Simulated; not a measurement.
The system is CsMg3.

```
Cs Mg
1.0
     3.75260    0.00000    0.00000
     0.00000    4.90076    0.00000
     0.00000    0.00000    8.43452
Cs Mg
1 3
Direct
  0.50000 0.00000 0.13759
  0.50000 0.50000 0.74904
  0.00000 0.50000 0.44918
  0.00000 0.00000 0.66419
```

The cell comes from a database or a generator and needn't be the stable form of this composition.

- Program: an electronic-structure code
- Task: relaxation of cell and atoms
- Functional: PBE
- Potentials or basis: built-in PAW
- Cutoff: 420 eV (not typed: the program's choice for these potentials)
- k mesh: 5 × 5 × 3
- Occupations: fermi-dirac, width 0.05 eV
- Spin: no spin polarisation

At the start: volume 38.78 Å³/atom.

Task: Where does the relaxation end?

Result: It ends after 9 steps and the volume is 37.98 Å³/atom (-2.1 %); space group Pmm2 (No. 25, to 0.05 Å).

The path:
```
step  energy change (eV)  largest force (eV/Å)  volume (Å³)
   1              0.0000                0.0845       155.12
   2             -0.0199                0.0406       154.64
   3             -0.0274                0.0479       152.50
   4             -0.0294                0.0136       151.91
   5             -0.0316                0.0321       151.64
   6             -0.0326                0.0099       152.02
   7             -0.0327                0.0054       151.82
   8             -0.0327                0.0003       151.93
   9             -0.0327                0.0003       151.93
```

Final structure:
```cif
data_structure
_symmetry_space_group_name_H-M 'P 1'
_symmetry_Int_Tables_number 1
_cell_length_a 3.6455
_cell_length_b 5.1159
_cell_length_c 8.1465
_cell_angle_alpha 90.000
_cell_angle_beta 90.000
_cell_angle_gamma 90.000
_cell_volume 151.93
loop_
_atom_site_label
_atom_site_type_symbol
_atom_site_fract_x
_atom_site_fract_y
_atom_site_fract_z
_atom_site_occupancy
Cs1 Cs 0.50000 0.00000 0.13768 1
Mg1 Mg 0.50000 0.50000 0.75113 1
Mg2 Mg 0.00000 0.50000 0.44923 1
Mg3 Mg 0.00000 0.00000 0.66196 1
```

Caveat: the plane-wave basis is chosen anew once the cell has moved, so the energies of steps on either side of that aren't comparable.

The PBE cell relaxation behind this (4 atoms in its input) took 42 s of wall time on 2 threads of Arm Neoverse V1, with a peak memory of 0.4 GiB. The command was `dft run input.yaml --threads 2 --pin off --max-ram 5632MiB --backend cpu --events-out ev --progress --plain --runs-dir out`. The host was shared, so the time is rough. The program was a development build.
